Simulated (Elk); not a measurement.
# Cr in Elk: convergence with k mesh

Cr:

```
Cr
1.0
    -1.48445    1.48445    1.48445
     1.48445   -1.48445    1.48445
     1.48445    1.48445   -1.48445
Cr
1
Direct
  0.00000 0.00000 0.00000
```

```yaml
Program: Elk 11.2.3 (patched build)
Task: convergence study
Functional: LDA
Potentials_or_basis: APW+lo
rgkmax: 8
k_mesh: 2 × 2 × 2
Occupations: fermi-dirac, width 0.05 eV
Spin: collinear spin, ferromagnetic start
Seed_fields_in_the_spheres: "[3.0] a.u."
```

These are the settings of the first run; the series varies k mesh, with any setting tied to it.

Hardware: 4 threads of Intel(R) Xeon(R) 6975P-C (Granite Rapids) (shared host).

| k mesh | energy less the tightest run, at zero smearing (meV/atom) | largest site moment (μB) | SCF cycles | CPU time (s) | peak memory (GiB) |
| --- | --- | --- | --- | --- | --- |
| 2 × 2 × 2 | 902.52 | 1.06 | 22 | 7.9 | 0.17 |
| 4 × 4 × 4 | 45.51 | 0.00 | 49 | 29 | 0.17 |
| 6 × 6 × 6 | -39.81 | 0.00 | 50 | 48 | 0.17 |
| 8 × 8 × 8 | 2.48 | 0.00 | 47 | 75 | 0.18 |
| 10 × 10 × 10 | 7.23 | 0.00 | 51 | 110 | 0.18 |
| 12 × 12 × 12 | 1.20 | 0.00 | 50 | 160 | 0.18 |
| 14 × 14 × 14 | 5.96 | 0.00 | 55 | 260 | 0.19 |
| 17 × 17 × 17 | 0.00 | 0.00 | 52 | 350 | 0.18 |

Against the tightest run, the largest site moment stays within 0.02 μB from 4 × 4 × 4 on. Not settled before the last step: the energy (to 1 meV/atom). Meshes of other sizes hit other points, so gaps and Fermi surfaces needn't settle smoothly. The tightest run that finished is the yardstick and may itself not be fully converged.

Caveat, for the tightest run too: no other magnetic states were tried; the starting moments collapsed, and a magnetic state may lie lower.
